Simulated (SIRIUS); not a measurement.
TiRh under changes of volume

One of the cells (15.418 Å³/atom); the others are scaled copies at fixed shape and fractional positions:

```xyz
2
Lattice="3.1358 0.0000 0.0000 0.0000 3.1358 0.0000 0.0000 0.0000 3.1358" Properties=species:S:1:pos:R:3 pbc="T T T"
Rh    0.0000    0.0000    0.0000
Ti    1.5679    1.5679    1.5679
```

The cell comes from a database or a generator and needn't be the stable form of this composition.

- Program: SIRIUS 7.10.0
- Functional: PBEsol
- Potentials or basis: PseudoDojo 0.4.1 PBEsol standard (scalar relativistic)
- Cutoff: 1202 eV
- Density cutoff: 4809 eV
- k mesh: 9 × 9 × 9
- Occupations: fermi-dirac, width 0.05 eV
- Spin: no spin polarisation

| volume (Å³/atom) | energy over the lowest point (meV/atom) | pressure (GPa) |
| --- | --- | --- |
| 14.209 | ? | ? |
| 14.511 | 0.00 | -0.2 |
| 14.813 | 4.22 | -4.3 |
| 15.418 | 33.75 | -11.2 |
| 15.720 | 57.59 | -14.1 |
| 16.023 | 86.59 | -16.7 |

What does the run at 14.209 Å³/atom give?

Energy over the lowest point 3.95 meV/atom; pressure 4.3 GPa.

Worked out: A Birch-Murnaghan fit of order 3 (a polynomial in V^(-2/3)) to the other rows has its minimum at 14.50 Å³/atom, just outside them, with B0 = V·E''(V) = 209 GPa and B' = 4.6. It gives 4.00 meV/atom at 14.209 Å³/atom, against the run's 3.95, and -dE/dV = 4.5 GPa, against 4.3.

Energies are extrapolated to zero smearing.

Time and hardware: 6 timed runs behind this (PBEsol single point; inputs of 2 atoms) took 55 to 63 s of wall time each (median 60 s), on one thread of Arm Neoverse V1. The hosts were shared with other jobs.
